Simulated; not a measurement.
Superlattices of relaxed bulk Al (Im-3m, not its usual structure, 16.58 Å³/atom, gap on the mesh 0.00 eV) and Ti in the same structure; m/n counts planes of the exchanged element, first for Al. Cell and atoms are relaxed, and the formation energy counts from both relaxed end members.

All numbers below come from DFT PBEsol, scalar-relativistic, plane waves, PAW.

Settings: cutoff 420 eV, Γ-centred mesh 12×12×4 on the computed 6-atom cell, Gaussian smearing of 0.10 eV; no spin polarisation.

Start (3/3 along [001]):

```xyz
6
Lattice="3.2116 0.0000 0.0000 0.0000 3.2116 0.0000 0.0000 0.0000 9.6349" Properties=species:S:1:pos:R:3 pbc="T T T"
Al    0.0000    0.0000    0.0000
Al    1.6058    1.6058    1.6058
Al    0.0000    0.0000    3.2116
Ti    1.6058    1.6058    4.8174
Ti    0.0000    0.0000    6.4232
Ti    1.6058    1.6058    8.0291
```

**Question.** What does the relaxation give?

**Answer.** The free energy falls by 73 meV/atom.

* formation energy (meV/atom): -276.1
* volume (Å³/atom): 16.38
* gap on the mesh (eV): 0

Relaxed structure:
```
Al Ti
1.0
     3.39581    0.00000    0.00000
     0.00000    3.39581    0.00000
     0.00000    0.00000    8.52099
Al Ti
3 3
Direct
  0.00000 0.00000 0.99880
  0.50000 0.50000 0.16667
  0.00000 0.00000 0.33453
  0.50000 0.50000 0.50487
  0.00000 0.00000 0.66667
  0.50000 0.50000 0.82846
```

Small energy differences in metals hang on the k mesh (about 10 mJ/m² or 1 to 2 meV/atom on the mesh of the relaxation).

Time: 72 s on 2 threads of Arm Neoverse V2 (shared host), peak memory 0.51 GiB.